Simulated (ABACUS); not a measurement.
**CrBr2 under changes of volume**

One of the cells (29.557 Å³/atom); the others are scaled copies at fixed shape and fractional positions:

```
Br Cr
1.0
     3.74467   -1.83106    0.00000
     3.74467    1.83106    0.00000
    -0.72685    0.00000    6.46595
Br Cr
2 1
Direct
  0.35423 0.35423 0.76677
  0.64577 0.64577 0.23323
  0.00000 0.00000 0.00000
```

The cell is a database's computed one.

- Program: ABACUS 3.10.1
- Functional: PBE
- Potentials or basis: PseudoDojo NC SR 0.4.1 PBE standard
- Cutoff: 1293 eV
- Density cutoff: 5170 eV
- Basis: plane waves
- k mesh: 8 × 8 × 4
- Occupations: fermi-dirac, width 0.05 eV
- Spin: collinear spin, ferromagnetic start
- Starting moments: [0.0, 0.0, 3.0] μB

```tsv
volume (Å³/atom)	energy over the lowest point (meV/atom)	pressure (GPa)	largest force (eV/Å)
27.783	12.19	2.5	0.338
28.374	4.85	1.5	0.175
28.966	?	?	?
29.557	0.00	-0.1	0.115
30.148	1.79	-0.8	0.242
30.739	5.99	-1.4	0.360
31.330	12.36	-2.0	0.468
```

Problem. What does the run at 28.966 Å³/atom give?

Solution. Energy over the lowest point 0.91 meV/atom; pressure 0.6 GPa; largest force 0.028 eV/Å.

Worked out: A Birch-Murnaghan fit of order 3 (a polynomial in V^(-2/3)) to the other rows has its minimum at 29.45 Å³/atom with B0 = V·E''(V) = 37 GPa and B' = 4.6 at fixed shape and positions, which overstates the stiffness. It gives 0.91 meV/atom at 28.966 Å³/atom, against the run's 0.91, and -dE/dV = 0.6 GPa, against 0.6.

Energies are extrapolated to zero smearing.

Caveats: this functional lacks dispersion, which binds the layers, so the pressure and a relaxed spacing across them are unreliable.

Cost: 7 timed runs behind this (PBE equation of state; inputs of 3 atoms) took 64 to 90 s of wall time each (median 86 s), on 4 MPI ranks of AMD EPYC 9R45 (Zen 5). Launch command: `OMP_NUM_THREADS=1 mpirun -np 4 abacus > log`. The hosts were shared with other jobs, which can slow a run.
